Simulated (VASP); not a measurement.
Runs of VASP 6.6.1 on CaCl2. Symmetry: P4_2/mnm, No. 136, tetragonal system. The conventional cell has a = 6.405 Å, b = 6.405 Å, c = 4.184 Å, α = 90.00°, β = 90.00°, γ = 90.00°. Ca (site symmetry mmm) is surrounded by 6 Cl at 2.75 Å. Cl (site symmetry m2m) has 3 Ca at 2.75 Å as nearest neighbours. The cell comes from a database or a generator and needn't be the stable form of this composition.

| task | level | cell | cutoff (eV) | smearing | gap on the mesh (eV) | pressure (GPa) | relaxed volume (Å³/atom) |
| --- | --- | --- | --- | --- | --- | --- | --- |
| relaxation of cell and atoms | BLYP+D4 | relaxed | 600 | fermi-dirac 0.05 eV | 5.30 | 0.0 | (b) |
| relaxation of cell and atoms | BLYP+D3 | relaxed | 600 | fermi-dirac 0.05 eV | 5.30 | 0.0 | 28.38 |
| relaxation of cell and atoms | BLYP+D3(BJ) | relaxed | 600 | fermi-dirac 0.05 eV | 5.31 | 0.0 | 27.82 |
| single point | PBE | as given | 520 | gaussian 0.014 eV | (a) | 0.7 | - |

Alike in all rows: potentials or basis VASP PAW PBE potentials, release 64 (Ca_sv, Cl); no spin polarisation; k mesh 4 × 4 × 7.

Fill in the values left out.

(a) 5.36; (b) 28.28.

Caveats: an odd mesh through Γ misses points on the zone boundary, where band edges often lie; the PAW data sets were made with another functional, which shifts forces and pressure a little (some runs).

Wall times with 6 atoms in the input: PBE single point, 3.2 min; BLYP+D3 cell relaxation, 9.4 min; BLYP+D4 cell relaxation, 12 min; BLYP+D3(BJ) cell relaxation, 17 min. They ran on one MPI rank of Intel Xeon Platinum 8259CL (Skylake/Cascade Lake). Launch command: `mpirun -np 1 vasp_std > vasp.out`. The times give a sense of scale, and aren't a controlled comparison. The hosts were shared with other jobs, which can slow a run.
